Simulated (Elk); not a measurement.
DyZn (Pm-3m): Fourier components of the computed spin density

```yaml
crystal:
  lattice:
    - [3.54501, 0.00000, 0.00000]
    - [0.00000, 3.54501, 0.00000]
    - [0.00000, 0.00000, 3.54501]
  atoms:
    - { symbol: Dy, position: [0.00000, 0.00000, 0.00000] }
    - { symbol: Zn, position: [0.50000, 0.50000, 0.50000] }
```

The geometry is a structure from the Materials Project, held fixed and not relaxed.

Functional, mesh and filling: LDA, 8×8×8 k mesh, Fermi–Dirac smearing of 0.05 eV. Elk is version 11.2.3 with local patches, all-electron APW+lo. Site moments are integrated in spheres about the atoms. Seed fields start moments on Dy1↑.

Site moments (μB): Dy1 4.62, Zn2 -0.02. Cell moment 4.61 μB.

F_M is the Fourier component of the spin density over the cell (no orbital part, no thermal factor), F_c that of the electron density; indices refer to the reciprocal vectors of the cell shown.

```json
{"h k l": "0 0 0", "equivalent reflections": "1", "sin θ/λ (1/Å)": "0.000", "size of F_M (μB/cell)": "4.609", "size of F_c (e/cell)": "96.00"}
{"h k l": "-1 0 0", "equivalent reflections": "6", "sin θ/λ (1/Å)": "0.141", "size of F_M (μB/cell)": "4.113", "size of F_c (e/cell)": "32.38"}
{"h k l": "0 -1 1", "equivalent reflections": "12", "sin θ/λ (1/Å)": "0.199", "size of F_M (μB/cell)": "?", "size of F_c (e/cell)": "78.87"}
{"h k l": "-1 -1 1", "equivalent reflections": "8", "sin θ/λ (1/Å)": "0.244", "size of F_M (μB/cell)": "3.254", "size of F_c (e/cell)": "29.35"}
{"h k l": "-2 0 0", "equivalent reflections": "6", "sin θ/λ (1/Å)": "0.282", "size of F_M (μB/cell)": "2.953", "size of F_c (e/cell)": "70.27"}
{"h k l": "1 0 2", "equivalent reflections": "24", "sin θ/λ (1/Å)": "0.315", "size of F_M (μB/cell)": "2.657", "size of F_c (e/cell)": "27.01"}
{"h k l": "1 1 2", "equivalent reflections": "24", "sin θ/λ (1/Å)": "0.345", "size of F_M (μB/cell)": "2.417", "size of F_c (e/cell)": "64.20"}
{"h k l": "0 -2 2", "equivalent reflections": "12", "sin θ/λ (1/Å)": "0.399", "size of F_M (μB/cell)": "1.996", "size of F_c (e/cell)": "59.45"}
{"h k l": "-1 -2 2", "equivalent reflections": "24", "sin θ/λ (1/Å)": "0.423", "size of F_M (μB/cell)": "1.836", "size of F_c (e/cell)": "24.13"}
{"h k l": "0 -3 0", "equivalent reflections": "6", "sin θ/λ (1/Å)": "0.423", "size of F_M (μB/cell)": "1.853", "size of F_c (e/cell)": "24.09"}
{"h k l": "-3 0 1", "equivalent reflections": "24", "sin θ/λ (1/Å)": "0.446", "size of F_M (μB/cell)": "1.691", "size of F_c (e/cell)": "55.57"}
{"h k l": "-3 -1 -1", "equivalent reflections": "24", "sin θ/λ (1/Å)": "0.468", "size of F_M (μB/cell)": "1.551", "size of F_c (e/cell)": "23.14"}
{"h k l": "2 -2 2", "equivalent reflections": "8", "sin θ/λ (1/Å)": "0.489", "size of F_M (μB/cell)": "1.439", "size of F_c (e/cell)": "52.38"}
{"h k l": "2 3 0", "equivalent reflections": "24", "sin θ/λ (1/Å)": "0.509", "size of F_M (μB/cell)": "1.296", "size of F_c (e/cell)": "?"}
{"h k l": "-1 2 3", "equivalent reflections": "48", "sin θ/λ (1/Å)": "0.528", "size of F_M (μB/cell)": "1.207", "size of F_c (e/cell)": "49.68"}
{"h k l": "0 4 0", "equivalent reflections": "6", "sin θ/λ (1/Å)": "0.564", "size of F_M (μB/cell)": "1.061", "size of F_c (e/cell)": "47.29"}
{"h k l": "-2 2 3", "equivalent reflections": "24", "sin θ/λ (1/Å)": "0.582", "size of F_M (μB/cell)": "0.972", "size of F_c (e/cell)": "20.96"}
{"h k l": "4 0 1", "equivalent reflections": "24", "sin θ/λ (1/Å)": "0.582", "size of F_M (μB/cell)": "0.972", "size of F_c (e/cell)": "20.95"}
{"h k l": "-4 -1 1", "equivalent reflections": "24", "sin θ/λ (1/Å)": "0.598", "size of F_M (μB/cell)": "0.895", "size of F_c (e/cell)": "45.25"}
{"h k l": "3 3 0", "equivalent reflections": "12", "sin θ/λ (1/Å)": "0.598", "size of F_M (μB/cell)": "0.850", "size of F_c (e/cell)": "45.30"}
{"h k l": "3 3 1", "equivalent reflections": "24", "sin θ/λ (1/Å)": "0.615", "size of F_M (μB/cell)": "?", "size of F_c (e/cell)": "20.41"}
{"h k l": "-2 -4 0", "equivalent reflections": "24", "sin θ/λ (1/Å)": "0.631", "size of F_M (μB/cell)": "0.746", "size of F_c (e/cell)": "43.45"}
{"h k l": "-2 -4 1", "equivalent reflections": "48", "sin θ/λ (1/Å)": "0.646", "size of F_M (μB/cell)": "0.699", "size of F_c (e/cell)": "19.84"}
{"h k l": "2 -3 3", "equivalent reflections": "24", "sin θ/λ (1/Å)": "0.662", "size of F_M (μB/cell)": "0.671", "size of F_c (e/cell)": "41.78"}
{"h k l": "2 -4 -2", "equivalent reflections": "24", "sin θ/λ (1/Å)": "0.691", "size of F_M (μB/cell)": "0.568", "size of F_c (e/cell)": "40.32"}
{"h k l": "-3 -4 0", "equivalent reflections": "24", "sin θ/λ (1/Å)": "0.705", "size of F_M (μB/cell)": "0.477", "size of F_c (e/cell)": "18.87"}
```

Question: What belongs in the row "2 3 0", column "size of F_c (e/cell)"?

Answer: 22.34.

Question: What belongs in the row "3 3 1", column "size of F_M (μB/cell)"?

Answer: 0.805.

Question: Give the missing entry: row "0 -1 1", column "size of F_M (μB/cell)".

Answer: 3.636.

Question: One atom carries nearly all of the moment. What form factor |F_M|/|F_M(000)| does (0 -1 1) give?

Answer: 0.79 at sin θ/λ = 0.199 1/Å.

Elk makes no search for lower states. Without U a semilocal functional puts the f levels too near the Fermi level, which can change moments and the order of magnetic states; site and cell moments are spin moments. Spin–orbit coupling is left out although heavy atoms are present. With open f shells a run can end in a state that isn't the lowest. The state reached may lie above the lowest one, so it isn't offered as the ground state. None of this fixes the real material's magnetic order: only patterns that fit the cell were computed, at zero temperature, with a functional that can overstate moments.

Run time: the Elk run behind this (2 atoms in its input) took 52 s on 2 threads of Arm Neoverse V2. The command was `OMP_NUM_THREADS=2 elk`. The host was shared with other jobs, which can slow a run.
